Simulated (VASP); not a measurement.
The system is AlP.

```
CELL_PARAMETERS angstrom
0.00000 5.45100 5.45100
5.45100 0.00000 5.45100
5.45100 5.45100 0.00000
ATOMIC_POSITIONS crystal
P 0.37500 0.37500 0.37500
P 0.37500 0.37500 0.87500
P 0.37500 0.87500 0.37500
P 0.37500 0.87500 0.87500
P 0.87500 0.37500 0.37500
P 0.87500 0.37500 0.87500
P 0.87500 0.87500 0.37500
P 0.87500 0.87500 0.87500
Al 0.00000 0.00000 0.00000
Al 0.00000 0.00000 0.50000
Al 0.00000 0.50000 0.00000
Al 0.00000 0.50000 0.50000
Al 0.50000 0.00000 0.00000
Al 0.50000 0.00000 0.50000
Al 0.50000 0.50000 0.00000
Al 0.50000 0.50000 0.50000
```

```yaml
Program: VASP 6.6.1
Task: phonon dispersion
Functional: PBE
Potentials_or_basis: VASP PAW PBE potentials, release 64 (P, Al)
Cutoff: 520 eV
k_mesh: 3 × 3 × 3
Occupations: gaussian, width 0.02 eV
Spin: no spin polarisation
Long-range_dipole_term: yes
Supercell_matrix: "[2, 0, 0, 0, 2, 0, 0, 0, 2]"
Further_INCAR_settings: LREAL = Auto; ALGO = Normal; EDIFF = 1e-07; IBRION = 6; POTIM = 0.015; NSW = 1
```

Is this structure dynamically stable at this level, and how far does the spectrum reach?

Yes, as far as this q mesh shows: no mode on the path is imaginary. The highest frequency is 495 cm⁻¹.

Phonon frequencies at the corners of the path (cm⁻¹, interpolated; i marks imaginary ones):
```
point              frequencies
    Γ        0 0 0 441 441 495
    X  133 133 357 412 415 415
    W  160 195 336 359 422 438
    K  124 202 334 374 419 438
    L    95 95 337 405 428 428
    U  124 202 334 374 419 438
```

A q mesh this small can miss soft modes between its points.

Time and hardware: the VASP run behind this took 7.4 min of wall time on one MPI rank of Intel Xeon Platinum 8559C (Emerald Rapids). The command was `mpirun -np 1 vasp_std > vasp.out`. The host was shared with other jobs.
